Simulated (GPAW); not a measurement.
Crystal: Al3Cu.

```
Cu Al
1.0
     3.92415    0.00000    0.00000
     0.00000    3.92415    0.00000
     0.00000    0.00000    3.92415
Cu Al
1 3
Direct
  0.00000 0.00000 0.00000
  0.50000 0.50000 0.00000
  0.50000 0.00000 0.50000
  0.00000 0.50000 0.50000
```

The cell comes from a database or a generator and needn't be the stable form of this composition.

| Property | Result |
| --- | --- |
| Program | GPAW 26.7.0 |
| Task | relaxation of cell and atoms |
| Functional | PBEsol |
| Dispersion | D3(BJ) |
| Potentials or basis | PAW data sets generated in the run's folder for this functional |
| Cutoff | 600 eV |
| Basis | pw |
| k mesh | 7 × 7 × 7 |
| Occupations | fermi-dirac, width 0.05 eV |
| Spin | no spin polarisation |

At the start: pressure -5.9 GPa; volume 15.11 Å³/atom.

Task: How do energy, volume and symmetry change on relaxing?

Result: Over 4 steps the energy falls by 17.4 meV/atom and the volume is 14.22 Å³/atom (-5.9 %); space group Pm-3m (No. 221, to 0.05 Å).

Step by step:
| step | energy change (eV) | largest force (eV/Å) | pressure (GPa) | volume (Å³) |
| --- | --- | --- | --- | --- |
| 1 | 0.0000 | 0.0000 | -5.93 | 60.43 |
| 2 | -0.0128 | 0.0000 | -5.42 | 60.07 |
| 3 | -0.0693 | 0.0000 | 0.48 | 56.62 |
| 4 | -0.0697 | 0.0000 | -0.03 | 56.88 |

Final structure:
```yaml
crystal:
  lattice:
    - [3.84571, 0.00000, 0.00000]
    - [0.00000, 3.84571, 0.00000]
    - [0.00000, 0.00000, 3.84571]
  atoms:
    - { symbol: Cu, position: [0.00000, 0.00000, 0.00000] }
    - { symbol: Al, position: [0.50000, 0.50000, 0.00000] }
    - { symbol: Al, position: [0.50000, 0.00000, 0.50000] }
    - { symbol: Al, position: [0.00000, 0.50000, 0.50000] }
```

Caveat: with this Cu data set, volumes or pressures lay over 1.5 % or 2 GPa off other programs in two to four cells of ten; the real-space grid changes only in steps as the cell moves; pairwise dispersion overbinds metals, which lowers pressure and volume.

Timing: the PBEsol+D3(BJ) cell relaxation behind this (4 atoms in its input) took 86 s of wall time on one thread of Arm Neoverse V1. The host was shared with other jobs, which can slow a run.
